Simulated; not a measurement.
Crystal: TiTe2.

```
Te Ti
1.0
     3.77700    0.00000    0.00000
    -1.88850    3.27098    0.00000
     0.00000    0.00000    6.49800
Te Ti
2 1
Cartesian
  0.0000 2.1807 4.7903
  1.8885 1.0903 1.7077
  0.0000 0.0000 0.0000
```

- Program: an electronic-structure code
- Task: relaxation of cell and atoms
- Functional: PBE
- Potentials or basis: built-in PAW
- Cutoff: 420 eV (not typed: the program's choice for these potentials)
- k mesh: 8 × 8 × 4
- Occupations: fermi-dirac, width 0.05 eV
- Spin: no spin polarisation
- Hubbard terms: Ti d U = 8 eV

At the start: volume 26.76 Å³/atom.

**Question.** Where does the relaxation end?

**Answer.** It ends after 13 steps and the volume is 36.58 Å³/atom (+36.7 %); space group P-3m1 (No. 164, to 0.05 Å).

Step by step:
| step | energy change (eV) | largest force (eV/Å) | volume (Å³) |
| --- | --- | --- | --- |
| 1 | 0.0000 | 0.4553 | 80.28 |
| 2 | -0.3640 | 0.3918 | 90.46 |
| 3 | -0.4475 | 0.3668 | 100.06 |
| 4 | -0.4677 | 0.0348 | 99.89 |
| 5 | -0.4703 | 0.0226 | 101.15 |
| 6 | -0.4721 | 0.0008 | 102.80 |
| 7 | -0.4813 | 0.0012 | 102.80 |
| 8 | -0.4833 | 0.0099 | 104.79 |
| 9 | -0.4845 | 0.0097 | 107.67 |
| 10 | -0.4846 | 0.0039 | 108.81 |
| 11 | -0.4844 | 0.0143 | 109.97 |
| 12 | -0.4845 | 0.0016 | 109.74 |
| 13 | -0.4853 | 0.0016 | 109.74 |

Final structure:
```cif
data_structure
_symmetry_space_group_name_H-M 'P 1'
_symmetry_Int_Tables_number 1
_cell_length_a 4.0933
_cell_length_b 4.0933
_cell_length_c 7.5627
_cell_angle_alpha 90.000
_cell_angle_beta 90.000
_cell_angle_gamma 120.000
_cell_volume 109.74
loop_
_atom_site_label
_atom_site_type_symbol
_atom_site_fract_x
_atom_site_fract_y
_atom_site_fract_z
_atom_site_occupancy
Te1 Te 0.33333 0.66667 0.78155 1
Te2 Te 0.66667 0.33333 0.21845 1
Ti1 Ti 0.00000 0.00000 0.00000 1
```

Caveat: the volume moved by over 15 %; the plane-wave basis is chosen anew once the cell has moved, so the energies of steps on either side of that aren't comparable; this functional lacks dispersion, which binds the layers, so the pressure and a relaxed spacing across them are unreliable, and here the layers came unbound; the U is typed as a test and isn't derived for this compound.

The PBE+U cell relaxation behind this (3 atoms in its input) took 42 s of wall time on 2 threads of Arm Neoverse V2, with a peak memory of 0.5 GiB. Command: `dft run input.yaml --threads 2 --pin off --max-ram 5632MiB --backend cpu --events-out ev --progress --plain --runs-dir out`. The host was shared, so the time is rough. The program was a development build.
